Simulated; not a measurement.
Theory: DFT PBE, scalar-relativistic, plane waves, PAW. Settings: cutoff 420 eV, Γ-centred meshes spaced at most about 0.3 Å⁻¹, and about 0.25 Å⁻¹ or finer for metals (2π included), Gaussian smearing. Spin is collinear.

Temperature and zero-point effects are left out.

Compare these two cells of ZrCoF6, each relaxed at this level.

1. (parallel moments up to 2.6 μB)

```
CELL_PARAMETERS angstrom
2.89192 1.66965 4.66436
-2.89192 1.66965 4.66436
0.00000 -3.33930 4.66436
ATOMIC_POSITIONS crystal
Zr 0.50000 0.50000 0.50000
Co 0.00000 0.00000 0.00000
F 0.25352 0.74505 0.75201
F 0.74505 0.75201 0.25352
F 0.75201 0.25352 0.74505
F 0.74648 0.25495 0.24799
F 0.25495 0.24799 0.74648
F 0.24799 0.74648 0.25495
```

2. (parallel moments up to 2.6 μB)

```
CELL_PARAMETERS angstrom
0.00000 4.06527 4.06527
4.06527 0.00000 4.06527
4.06527 4.06527 0.00000
ATOMIC_POSITIONS crystal
Zr 0.50000 0.50000 0.50000
Co 0.00000 0.00000 0.00000
F 0.74903 0.25097 0.25097
F 0.25097 0.74903 0.25097
F 0.25097 0.74903 0.74903
F 0.74903 0.25097 0.74903
F 0.25097 0.25097 0.74903
F 0.74903 0.74903 0.25097
```

Task: Which form is favoured at zero pressure, and by what margin per atom?

Result: Cell 1 is lower, by 23 meV/atom. The two are nearly one structure: a small distortion parts them. Cell 1 has space group R-3 (No. 148), 16.9 Å³/atom and a gap of 0.63 eV on its mesh; cell 2 has space group Fm-3m (No. 225), 16.8 Å³/atom and no gap. Counting F atoms around Co and Zr (those within 1.25 times the shortest such distance or 1.15 times the sum of covalent radii, 1.27 where that leaves under three), cell 1 and cell 2 both have Zr 6, Co 6. Origin: cell 1 and cell 2, each reached from a cell as deposited in COD, among other starts.

The k mesh leaves some 4 meV/atom of noise in the energy of each metallic cell. Kohn–Sham gaps at this level usually fall short of measured ones. In such compounds of Co a zero gap at this level may well be an artefact, since no Hubbard U is applied. The magnetic state reached may not be the lowest. Some types were kept out of the candidates beforehand, so the set may lack a known form.
